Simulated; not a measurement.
Turn this script for the Python package of the program (0.2.0) into the input file that the command-line program reads.

`scf.py`:
```python
"""SCF run for Cu2Se."""

import warnings

import dft as az
from ase.data import atomic_numbers
import numpy as np
from pymatgen.core import Structure
import spglib

FUNCTIONAL = "lda"
MESH = (5, 5, 5)

warnings.simplefilter("ignore", az.DeckWarning)

vectors = np.array([
    [0.0, 2.92, 2.92],
    [2.92, 0.0, 2.92],
    [2.92, 2.92, 0.0],
])
crystal = (
    az.Lattice.of(vectors)
    .atom("Cu", (0.25, 0.25, 0.25))
    .atom("Cu", (0.5, 0.5, 0.5))
    .atom("Se", (0.0, 0.0, 0.0))
)

# the calculation
calc = (
    crystal.calculation()
    .occupations(az.OccupationsMethod.FERMI_DIRAC)
    .functional(FUNCTIONAL)
    .kpoints(*MESH, center="gamma")
    .band_table()
    .density_of_states(energy_step=0.1, method="tetrahedron", nscf_kmesh_spacing=0.2)
)
with warnings.catch_warnings(record=True) as caught:
    warnings.simplefilter("always")
    out = calc.run(threads=1)
print("warnings raised:", sorted(w.category.__name__ for w in caught) or "none")
rep = out.report

print(f"free energy      {rep['free_energy_ev']:.5f} eV")
print(f"per atom         {rep['free_energy_ev'] / len(out.lattice.sites):.5f} eV")
print(f"SCF iterations   {rep['n_iterations']}  (converged: {rep['converged']})")

terms = rep["components"]
print({name: round(terms[name], 3) for name in ("e_kinetic", "e_hartree", "e_xc", "e_local", "e_nonlocal")})

spg_cell = (out.lattice.cell_ang, [s.position_frac for s in out.lattice.sites], [atomic_numbers[s.symbol] for s in out.lattice.sites])
# space group as spglib finds it
found = spglib.get_symmetry_dataset(spg_cell, symprec=1e-3)
print(found.international, found.number, "point group", found.pointgroup)
for site, letter, group in zip(out.lattice.sites, found.wyckoffs, found.site_symmetry_symbols):
    print(f"  {site.symbol:2s} Wyckoff {letter}  site symmetry {group}")

fermi = rep["fermi_energy_ev"]
print("levels less the Fermi level (eV) at the first k-points")
for k, levels in list(zip(rep["kpoints_frac"], rep["eigenvalues_ev"]))[:4]:
    print("k = ({:.3f}, {:.3f}, {:.3f})".format(*k))
    print("   ", " ".join(f"{e - fermi:.3f}" for e in levels))

dos = out.density_of_states()
energy = np.asarray(dos.energies_ev) - dos.fermi_ev
top = min(levels[-1] for levels in rep["eigenvalues_ev"]) - dos.fermi_ev  # the computed bands end here
for spin, channel in enumerate(dos.channels):
    g = np.asarray(channel.g_bin_mean_per_ev)
    peak = np.where(np.abs(energy) < 8, g, 0).argmax()
    print(f"channel {spin}: g(E_F) = {np.interp(0.0, energy, g):.3f} states/eV, highest peak within 8 eV {g[peak]:.2f} at {energy[peak]:.2f} eV")
grid = np.arange(-6, min(4, top), 0.25)
columns = [grid] + [np.interp(grid, energy, ch.g_bin_mean_per_ev) for ch in dos.channels]
np.savetxt("dos_cu2se.dat", np.column_stack(columns), fmt="%.3f", header="E-EF (eV), states/eV by channel")

final = Structure(out.lattice.cell_ang, [s.symbol for s in out.lattice.sites], [s.position_frac for s in out.lattice.sites])
print(final.to(fmt="poscar"))
```

```console
$ python scf.py
warnings raised: ['DeckWarning', 'PlacementWarning']
free energy      -18494.32417 eV
per atom         -6164.77472 eV
SCF iterations   8  (converged: True)
{'e_kinetic': 719.268, 'e_hartree': 5352.307, 'e_xc': -278.588, 'e_local': -11818.603, 'e_nonlocal': 217.141}
F-43m 216 point group -43m
  Cu Wyckoff d  site symmetry -43m
  Cu Wyckoff b  site symmetry -43m
  Se Wyckoff a  site symmetry -43m
levels less the Fermi level (eV) at the first k-points
k = (0.000, 0.000, 0.000)
    -111.801 -110.990 -69.630 -69.630 -69.630 -68.838 -68.838 -68.838 -48.441 -48.441 -48.441 -48.438 -48.438 -14.357 -4.311 -4.311 -4.311 -3.283 -3.283 -2.456 -2.456 -2.456 -1.887 -1.740 -1.740 -0.248 -0.248 -0.248 5.290 5.290 5.290 8.199 8.203
k = (0.000, 0.000, 0.200)
    -111.801 -110.990 -69.631 -69.631 -69.630 -68.838 -68.838 -68.838 -48.441 -48.441 -48.441 -48.438 -48.438 -14.116 -5.309 -4.376 -4.376 -3.182 -3.182 -2.922 -2.514 -2.514 -1.752 -1.752 -1.604 -0.248 -0.248 0.466 4.239 4.955 4.955 7.687 7.880
k = (0.000, 0.000, 0.400)
    -111.801 -110.990 -69.631 -69.631 -69.630 -68.838 -68.838 -68.838 -48.441 -48.441 -48.441 -48.438 -48.438 -13.659 -6.638 -4.465 -4.465 -3.212 -3.140 -3.140 -2.437 -2.437 -1.797 -1.797 -1.683 -0.253 -0.253 0.722 4.008 4.008 4.356 8.433 9.824
k = (0.000, 0.200, 0.200)
    -111.801 -110.990 -69.631 -69.631 -69.630 -68.838 -68.838 -68.838 -48.441 -48.441 -48.441 -48.438 -48.438 -14.041 -5.468 -4.249 -4.249 -3.270 -3.142 -2.828 -2.655 -2.655 -1.840 -1.787 -1.607 -0.711 -0.711 1.137 3.530 5.518 5.716 5.716 10.261
channel 0: g(E_F) = 0.130 states/eV, highest peak within 8 eV 26.25 at -3.12 eV
Cu2 Se1
1.0
   0.0000000000000000    2.9199999999999999    2.9199999999999999
   2.9199999999999999    0.0000000000000000    2.9199999999999999
   2.9199999999999999    2.9199999999999999    0.0000000000000000
Cu Se
2 1
direct
   0.2500000000000000    0.2500000000000000    0.2500000000000000 Cu
   0.5000000000000000    0.5000000000000000    0.5000000000000000 Cu
   0.0000000000000000    0.0000000000000000    0.0000000000000000 Se
```

`input.yaml`:
```yaml
crystal:
  lattice:
    - [0.0, 2.92, 2.92]
    - [2.92, 0.0, 2.92]
    - [2.92, 2.92, 0.0]
  atoms:
    - { symbol: Cu, position: [0.25, 0.25, 0.25] }
    - { symbol: Cu, position: [0.5, 0.5, 0.5] }
    - { symbol: Se, position: [0.0, 0.0, 0.0] }
kpoints:
  mp_grid: { grid: [5, 5, 5], shift: [0.0, 0.0, 0.0] }
hamiltonian:
  xc: lda
scf:
  occupations: { method: fermi_dirac }
output:
  dos: { de: 0.1, method: tetrahedron, nscf_kmesh: { kspacing: 0.2 } }
  eigenvalues: true
```

The program run on that file:
```console
$ dft run input.yaml --threads 1 --pin off --max-ram 3072MiB --backend cpu --events-out ev --progress --plain --runs-dir out
Engine: dft, aarch64-unknown-linux-gnu
Pseudopotentials: kind: paw
Pseudopotential: Cu, paw, valence charge 19, recommended cutoff 420 eV (normal), Cu.paw
Pseudopotential: Se, paw, valence charge 16, recommended cutoff 420 eV (normal), Se.paw
Functional definition: SPW92
  exchange = slater_x
  correlation = pw_c
Crystal: 3 atoms, lattice volume = 49.794 Å³
Basis set: ecut = 420 eV, 941 PW (Γ)
Bands: 33, of which v1, the nominal top of the filled ones, is band 27 counted from 1 (26 counted from 0)
Symmetry: 24 space group operations
Space group: F-43m (ITA 216), of the structure as read, at distance tolerance 3.7e-5 Å
k-points: 10 of 125 (time reversal used)
Non-local potential: Cu, projectors of the file, l = 0: 3, l = 1: 2, l = 2: 3, l = 3: 1
Non-local potential: Se, projectors of the file, l = 0: 2, l = 1: 2, l = 2: 3, l = 3: 1
PAW form: soft (Blöchl's): semilocal exchange-correlation on the pseudo side does not see the compensation charge
PAW frozen core: Cu, regenerated for the run's functional, and the local potential with it (the file was generated under x = pbe(κ = 0.804, μ = 0.2195149727645171), c = pbe(β = 0.06672455060314922))
PAW frozen core: Se, regenerated for the run's functional, and the local potential with it (the file was generated under x = pbe(κ = 0.804, μ = 0.2195149727645171), c = pbe(β = 0.06672455060314922))
PAW one-centre angular grid: Cu, 590 points (default); XC on 64 Gauss nodes
PAW one-centre angular grid: Se, 590 points (default); XC on 64 Gauss nodes
Initial density: superposition of atomic densities (neutral atoms: chi_scale 0, normalization atom), corrected by the library's trained network
Initial wavefunctions: pseudopotential atomic-orbital guess
Functional: x = slater, c = lda
SCF iter   1: F=—  HF=-18494.338470 eV  |F-HF|=—  |Δ(HF+E_count)|=         —  Δρ=1.51e-2  dr2=5.32e-2  ethr=1.77e-3  ⟨swp⟩=5.0  Hψ=1141  notcnv=0  defer=3
preconditioner: auto → none  [insulator: Δε(μ)=0.466 eV  Ē_g=9.274 eV  σ=0.100 eV  W_gap=0.59  n_scr=14 (ndim 8)  ℏωp=27.8 eV  f_vac=0.070  D(μ)=0.93/eV (n_scr^D=0)  ε∞_Penn≈10.0]
SCF iter   2: F=—  HF=-18494.352934 eV  |F-HF|=—  |Δ(HF+E_count)|=   1.45e-2  Δρ=1.94e-2  dr2=1.30e-1  ethr=9.86e-5  ⟨swp⟩=2.0  Hψ=730  notcnv=0  defer=10
SCF iter   3: F=—  HF=-18494.325910 eV  |F-HF|=—  |Δ(HF+E_count)|=   2.70e-2  Δρ=5.61e-3  dr2=1.00e-2  ethr=9.86e-5  ⟨swp⟩=2.0  Hψ=634  notcnv=0  defer=10
SCF iter   4: F=—  HF=-18494.324964 eV  |F-HF|=—  |Δ(HF+E_count)|=   9.46e-4  Δρ=4.18e-3  dr2=4.85e-3  ethr=1.85e-5  ⟨swp⟩=2.0  Hψ=511  notcnv=0  defer=10
SCF iter   5: F=—  HF=-18494.324182 eV  |F-HF|=—  |Δ(HF+E_count)|=   7.82e-4  Δρ=8.28e-4  dr2=1.18e-4  ethr=8.99e-6  ⟨swp⟩=2.0  Hψ=386  notcnv=0  defer=10
SCF iter   6: F=—  HF=-18494.324170 eV  |F-HF|=—  |Δ(HF+E_count)|=   1.20e-5  Δρ=2.74e-4  dr2=2.07e-5  ethr=2.18e-7  ⟨swp⟩=1.4  Hψ=351  notcnv=0  defer=10
SCF iter   7: F=—  HF=-18494.324169 eV  |F-HF|=—  |Δ(HF+E_count)|=   1.44e-6  Δρ=1.61e-5  dr2=1.04e-7  ethr=3.83e-8  ⟨swp⟩=2.0  Hψ=368  notcnv=0  defer=10
SCF iter   8: F=-18494.324169 eV  HF=-18494.324169 eV  |F-HF|=2.91e-9  |Δ(HF+E_count)|=   1.41e-8  Δρ=3.34e-6  dr2=4.36e-9  ethr=1.85e-10  ⟨swp⟩=6.7  Hψ=981  notcnv=0
SCF 1 converged in 8 iterations: F = -18494.324169 eV  dr2 = 4.36e-9
  greatest PAW one-centre occupation: 1.000 electrons in one spin orbital (limit 2), on the Cu atom at site 1 (counted from 0), in its partial waves of l = 0
NSCF: frozen V_eff on 47 k-points
SCF converged after 8 iterations
Free energy (F): -18494.324169 eV
Harris-Foulkes:  -18494.324169 eV  (|F-HF|=2.91e-9)
Internal energy: -18494.293393 eV  (E = F + TS)
E sigma→0 (E₀):  -18494.308781 eV
Entropy (-TS):   -0.030775 eV (-10.258 meV/atom)
Fermi energy:    11.861188 eV
--- Per-component energies (eV) ---
  E_band       = -1222.543945
  E_kinetic    = 719.267875
  E_local      = -11818.602880  (includes V_loc(G=0)·N_el)
  E_nonlocal   = 217.141426
  E_hartree    = 5352.307331
  E_xc         = -278.588474
  E_vxc        = -325.454874  (∫ρ·V_xc dr)
  E_paw        = -5029.103461  (= ΣΔE_a)
  E_vpaw       = -719.509634  (= ΣTr[D̂ρ^β])
  E_aug_tail   = -0.000220  (compensation charges beyond the density's cutoff)
  E_ewald      = -7659.831672
  E_core_change = 3.116682  (= ΣΔE_core)
  E_smearing   = -0.030775  (= −TS)
  E_closure    = 0.000000  (closes the sum)
  Σ components = -18494.324169   (vs F -18494.324169, Δ=0.00e0)
--- Band table (eV; the first three rows and the last of 10) ---
  k-point 0: bands = ["-99.9396", "-99.1288", "-57.7693", "-57.7693", "-57.7693", "-56.9767", "-56.9767", "-56.9767", "-36.5796", "-36.5796", "-36.5796", "-36.5767", "-36.5767", "-2.4963", "7.5502", "7.5502", "7.5502", "8.5785", "8.5785", "9.4056", "9.4056", "9.4056", "9.9744", "10.1212", "10.1212", "11.6135", "11.6135", "11.6135", "17.1517", "17.1517", "17.1517", "20.0604", "20.0647"]
  k-point 1: bands = ["-99.9396", "-99.1288", "-57.7693", "-57.7693", "-57.7693", "-56.9768", "-56.9767", "-56.9767", "-36.5796", "-36.5795", "-36.5795", "-36.5767", "-36.5767", "-2.2552", "6.5521", "7.4850", "7.4850", "8.6787", "8.6787", "8.9387", "9.3467", "9.3467", "10.1094", "10.1094", "10.2574", "11.6133", "11.6133", "12.3271", "16.1000", "16.8165", "16.8165", "19.5487", "19.7412"]
  k-point 2: bands = ["-99.9395", "-99.1288", "-57.7694", "-57.7694", "-57.7693", "-56.9770", "-56.9766", "-56.9766", "-36.5796", "-36.5795", "-36.5795", "-36.5767", "-36.5767", "-1.7982", "5.2228", "7.3959", "7.3959", "8.6493", "8.7213", "8.7213", "9.4239", "9.4239", "10.0640", "10.0640", "10.1780", "11.6078", "11.6078", "12.5833", "15.8696", "15.8696", "16.2171", "20.2947", "21.6854"]
  k-point 9: bands = ["-99.9395", "-99.1288", "-57.7697", "-57.7696", "-57.7690", "-56.9772", "-56.9765", "-56.9765", "-36.5796", "-36.5795", "-36.5794", "-36.5767", "-36.5767", "-1.5577", "5.7891", "6.8971", "7.3471", "8.3666", "8.7316", "8.7805", "8.9882", "9.2658", "9.8531", "10.0719", "10.1467", "10.2636", "10.4109", "13.9514", "15.5224", "16.5468", "18.6732", "20.0302", "21.8461"]
```

What to keep in mind:
- Total energies depend on the potentials; only differences at equal settings carry meaning.
- The energy terms are those on the plane-wave grid, with the one-centre PAW part apart; the terms shown are only some of the summands, so they needn't add up to F.
- For a metal this k-point mesh is coarse: on a finer one energies can move by several to tens of meV an atom and pressures by half a GPa or more, differences at one mesh by less.
- The structure is a deposited one; some such entries were measured under pressure or heat, so a shift against it needn't be the functional's error alone.
- Levels are Kohn-Sham eigenvalues on this mesh, without spin-orbit coupling.
- The computed bands are complete only to about 7.9 eV above the Fermi level; beyond that the density of states is undercounted.
- The whole script took 8.3 s on 1 thread of Arm Neoverse V1, with other jobs on the host, peak memory 0.39 GiB.

(A comment or docstring line of the script was reworded after the run, the code is as it ran; lines on the test bed's own set-up are left out of the output.)
